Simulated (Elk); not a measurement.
Deep levels in LaAs

```xyz
2
Lattice="0.0000 3.0991 3.0991 3.0991 0.0000 3.0991 3.0991 3.0991 0.0000" Properties=species:S:1:pos:R:3 pbc="T T T"
La    0.0000    0.0000    0.0000
As    3.0991    3.0991    3.0991
```

Atoms are numbered in the order listed.

Structure from Materials Project entry mp-708 (possibly hypothetical), not relaxed further.

Level of theory: DFT, PBE, all-electron APW+lo, Dirac cores, scalar-relativistic bands (Elk 11.2.3 with local patches).

Numerical set-up: a Γ-centred 8×8×8 k mesh, Fermi–Dirac smearing of 0.0816 eV, R·Kmax = 8 on the mean sphere radius, lmax = 10, no spin polarisation; local orbitals for empty d or f shells were added to the species files; no run of a second program bears this one out, and levels, gaps and moments can depend on Elk's basis and start.

Levels are Kohn–Sham eigenvalues in eV below the Fermi level. Cores are solved by the Dirac equation on point nuclei, without Breit or QED terms; the bands are scalar-relativistic. These are initial-state values: measured binding energies are usually larger (except deep s levels of the heaviest atoms), while splittings and shifts carry over better.

La1 (sphere radius 2.80 bohr, 54.51 e inside): 1s 38712.9, 2s 6154.2, 2p1/2 5803.3, 2p3/2 5390.2, 3s 1310.58, 3p1/2 1162.74, 3p3/2 1082.22, 3d3/2 823.41, 3d5/2 806.18, 4s 258.91, 4p1/2 204.53, 4p3/2 187.41, 4d3/2 98.31, 4d5/2 95.34
As2 (sphere radius 2.40 bohr, 31.57 e inside): 1s 11709.1, 2s 1479.46, 2p1/2 1321.04, 2p3/2 1284.48, 3s 183.58, 3p1/2 130.36, 3p3/2 125.34

Task: What are the spin–orbit splittings of the core shells of La1?

Result: 2p 413.1 eV, 3p 80.5 eV, 3d 17.2 eV, 4p 17.1 eV, 4d 3.0 eV.

Run time: the Elk run behind this (2 atoms in its input) needed 68 s on one thread of Arm Neoverse V1. Launch command: `OMP_NUM_THREADS=1 elk`. The host was shared with other jobs, which can slow a run.
